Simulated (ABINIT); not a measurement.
The system is Te2Pd (Merenskyite).

```xyz
3
Lattice="4.0365 0.0000 0.0000 -2.0183 3.4957 0.0000 0.0000 0.0000 5.1262" Properties=species:S:1:pos:R:3 pbc="T T T"
Te    2.0183    1.1652    3.8446
Te    0.0000    2.3305    1.2815
Pd    0.0000    0.0000    0.0000
```

Base run:

- Program: ABINIT 10.8.3 (patched build)
- Functional: revPBE
- Potentials or basis: JTH PAW PBE v2.0
- Cutoff: 707 eV
- k mesh: 8 × 8 × 5
- Occupations: fermi-dirac, width 0.05 eV
- Spin: no spin polarisation

Its results: band gap on the k mesh none (metal or under the smearing width); pressure 9.2 GPa; largest force 1.134 eV/Å.

Question: After a change of settings the same cell gave: band gap on the k mesh none (metal or under the smearing width); pressure 3.2 GPa; largest force 0.750 eV/Å. Which change was it?
A. functional from revPBE to LDA
B. functional from revPBE to AM05
C. functional from revPBE to PW91
D. functional from revPBE to BLYP

Answer: B.

AM05 binds more tightly than revPBE, so the same cell stands under less pressure.

Caveats: the PAW data sets were made with another functional, which shifts forces and pressure a little; the cell's inner coordinates are idealised or old, which leaves forces on the atoms.

Runs at the PBE level aren't shown here.

Run times: 8 timed runs behind this (inputs of 3 atoms) needed 94 s to 2 min of wall time each (median 1.7 min), on one thread of Intel Xeon 6975P-C (Granite Rapids). For example: revPBE single point, 94 s; AM05 single point, 1.7 min; BLYP single point, 1.8 min; LDA single point, 1.8 min; PW91 single point, 2 min. Each time covers all that its run computed. The hosts were shared with other jobs, which can slow a run.
